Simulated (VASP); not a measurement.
# BeTe: molecular dynamics at constant pressure, by LANGEVIN_GAMMA_L and PMASS

BeTe, F-43m (no. 216), 216 atoms in the cell. PBE, molecular dynamics; PAW potentials Te, Be (PBE set).

| LANGEVIN_GAMMA_L | PMASS | Mean volume (Å³/atom) | Mean temperature of atoms and cell together (K) | Standard error of the mean temperature (K) | Relative fluctuation of the kinetic energy | Canonical value of that fluctuation |
|---|---|---|---|---|---|---|
| 5 | 5 | 23.161 | 498 | 1.8 | 0.052 | 0.056 |
| 5 | 100 | 23.164 | 498 | 1.5 | 0.052 | 0.056 |
| 5 | 1000 | 23.167 | 497 | 2.1 | 0.052 | 0.056 |
| 5 | 10000 | 23.179 | 498 | 1.8 | 0.051 | 0.056 |
| 1 | 500 | 23.163 | 496 | 1.9 | 0.053 | 0.056 |
| 50 | 500 | 23.175 | 497 | 1.7 | 0.052 | 0.056 |

Limits: the forces come from a machine-learned force field (ML_FF) trained on 32 atoms, 2x2x2 mesh in a run that isn't shown, not from a calculation at each step.

## Input of the first row

INCAR:
```
SYSTEM = BeTe
ML_LMLFF = .TRUE.
ML_MODE = run
IBRION = 0
ISYM = 0
ML_OUTBLOCK = 10
TEBEG = 500
TEEND = 500
MDALGO = 3
ISIF = 3
LANGEVIN_GAMMA = 5 5
LANGEVIN_GAMMA_L = 5
PMASS = 5
NSW = 20000
POTIM = 1.0
RANDOM_SEED = 719377 0 0
```

KPOINTS:
```
k-points
0
Gamma
  1 1 1
```

POSCAR:
```
BeTe
1.0
   16.6200000000      0.0000000000      0.0000000000
    0.0000000000     16.6200000000      0.0000000000
    0.0000000000      0.0000000000     16.6200000000
Te Be
108 108
Direct
    0.0833333333      0.0833333333      0.0833333333
    0.0833333333      0.0833333333      0.4166666667
    0.0833333333      0.0833333333      0.7500000000
    0.0833333333      0.4166666667      0.0833333333
    0.0833333333      0.4166666667      0.4166666667
    0.0833333333      0.4166666667      0.7500000000
    0.0833333333      0.7500000000      0.0833333333
    0.0833333333      0.7500000000      0.4166666667
    0.0833333333      0.7500000000      0.7500000000
    0.4166666667      0.0833333333      0.0833333333
    0.4166666667      0.0833333333      0.4166666667
    0.4166666667      0.0833333333      0.7500000000
    0.4166666667      0.4166666667      0.0833333333
    0.4166666667      0.4166666667      0.4166666667
    0.4166666667      0.4166666667      0.7500000000
    0.4166666667      0.7500000000      0.0833333333
    0.4166666667      0.7500000000      0.4166666667
    0.4166666667      0.7500000000      0.7500000000
    0.7500000000      0.0833333333      0.0833333333
    0.7500000000      0.0833333333      0.4166666667
    0.7500000000      0.0833333333      0.7500000000
    0.7500000000      0.4166666667      0.0833333333
    0.7500000000      0.4166666667      0.4166666667
    0.7500000000      0.4166666667      0.7500000000
    0.7500000000      0.7500000000      0.0833333333
    0.7500000000      0.7500000000      0.4166666667
    0.7500000000      0.7500000000      0.7500000000
    0.0833333333      0.2500000000      0.2500000000
    0.0833333333      0.2500000000      0.5833333333
    0.0833333333      0.2500000000      0.9166666667
    0.0833333333      0.5833333333      0.2500000000
    0.0833333333      0.5833333333      0.5833333333
    0.0833333333      0.5833333333      0.9166666667
    0.0833333333      0.9166666667      0.2500000000
    0.0833333333      0.9166666667      0.5833333333
    0.0833333333      0.9166666667      0.9166666667
    0.4166666667      0.2500000000      0.2500000000
    0.4166666667      0.2500000000      0.5833333333
    0.4166666667      0.2500000000      0.9166666667
    0.4166666667      0.5833333333      0.2500000000
    0.4166666667      0.5833333333      0.5833333333
    0.4166666667      0.5833333333      0.9166666667
    0.4166666667      0.9166666667      0.2500000000
    0.4166666667      0.9166666667      0.5833333333
    0.4166666667      0.9166666667      0.9166666667
    0.7500000000      0.2500000000      0.2500000000
    0.7500000000      0.2500000000      0.5833333333
    0.7500000000      0.2500000000      0.9166666667
    0.7500000000      0.5833333333      0.2500000000
    0.7500000000      0.5833333333      0.5833333333
    0.7500000000      0.5833333333      0.9166666667
    0.7500000000      0.9166666667      0.2500000000
    0.7500000000      0.9166666667      0.5833333333
    0.7500000000      0.9166666667      0.9166666667
    0.2500000000      0.0833333333      0.2500000000
    0.2500000000      0.0833333333      0.5833333333
    0.2500000000      0.0833333333      0.9166666667
    0.2500000000      0.4166666667      0.2500000000
    0.2500000000      0.4166666667      0.5833333333
    0.2500000000      0.4166666667      0.9166666667
    0.2500000000      0.7500000000      0.2500000000
    0.2500000000      0.7500000000      0.5833333333
    0.2500000000      0.7500000000      0.9166666667
    0.5833333333      0.0833333333      0.2500000000
    0.5833333333      0.0833333333      0.5833333333
    0.5833333333      0.0833333333      0.9166666667
    0.5833333333      0.4166666667      0.2500000000
    0.5833333333      0.4166666667      0.5833333333
    0.5833333333      0.4166666667      0.9166666667
[... 95 lines left out ...]
    0.1666666667      0.0000000000      0.8333333333
    0.1666666667      0.3333333333      0.1666666667
    0.1666666667      0.3333333333      0.5000000000
    0.1666666667      0.3333333333      0.8333333333
    0.1666666667      0.6666666667      0.1666666667
    0.1666666667      0.6666666667      0.5000000000
    0.1666666667      0.6666666667      0.8333333333
    0.5000000000      0.0000000000      0.1666666667
    0.5000000000      0.0000000000      0.5000000000
    0.5000000000      0.0000000000      0.8333333333
    0.5000000000      0.3333333333      0.1666666667
    0.5000000000      0.3333333333      0.5000000000
    0.5000000000      0.3333333333      0.8333333333
    0.5000000000      0.6666666667      0.1666666667
    0.5000000000      0.6666666667      0.5000000000
    0.5000000000      0.6666666667      0.8333333333
    0.8333333333      0.0000000000      0.1666666667
    0.8333333333      0.0000000000      0.5000000000
    0.8333333333      0.0000000000      0.8333333333
    0.8333333333      0.3333333333      0.1666666667
    0.8333333333      0.3333333333      0.5000000000
    0.8333333333      0.3333333333      0.8333333333
    0.8333333333      0.6666666667      0.1666666667
    0.8333333333      0.6666666667      0.5000000000
    0.8333333333      0.6666666667      0.8333333333
    0.1666666667      0.1666666667      0.0000000000
    0.1666666667      0.1666666667      0.3333333333
    0.1666666667      0.1666666667      0.6666666667
    0.1666666667      0.5000000000      0.0000000000
    0.1666666667      0.5000000000      0.3333333333
    0.1666666667      0.5000000000      0.6666666667
    0.1666666667      0.8333333333      0.0000000000
    0.1666666667      0.8333333333      0.3333333333
    0.1666666667      0.8333333333      0.6666666667
    0.5000000000      0.1666666667      0.0000000000
    0.5000000000      0.1666666667      0.3333333333
    0.5000000000      0.1666666667      0.6666666667
    0.5000000000      0.5000000000      0.0000000000
    0.5000000000      0.5000000000      0.3333333333
    0.5000000000      0.5000000000      0.6666666667
    0.5000000000      0.8333333333      0.0000000000
    0.5000000000      0.8333333333      0.3333333333
    0.5000000000      0.8333333333      0.6666666667
    0.8333333333      0.1666666667      0.0000000000
    0.8333333333      0.1666666667      0.3333333333
    0.8333333333      0.1666666667      0.6666666667
    0.8333333333      0.5000000000      0.0000000000
    0.8333333333      0.5000000000      0.3333333333
    0.8333333333      0.5000000000      0.6666666667
    0.8333333333      0.8333333333      0.0000000000
    0.8333333333      0.8333333333      0.3333333333
    0.8333333333      0.8333333333      0.6666666667
```

Commands:
```
cat potpaw_PBE.64/Te/POTCAR potpaw_PBE.64/Be/POTCAR > POTCAR
cp ../ML_FF ML_FF
mpirun -np 8 vasp_std > vasp.out
```

Changes of the last row against the first:
```
- LANGEVIN_GAMMA_L = 5
- PMASS = 5
+ LANGEVIN_GAMMA_L = 50
+ PMASS = 500
```

VASP 6.6.1 took 375 s on 8 cores (Intel Xeon Platinum 8259CL @ 2.50GHz (Skylake/Cascade Lake)), a shared host.
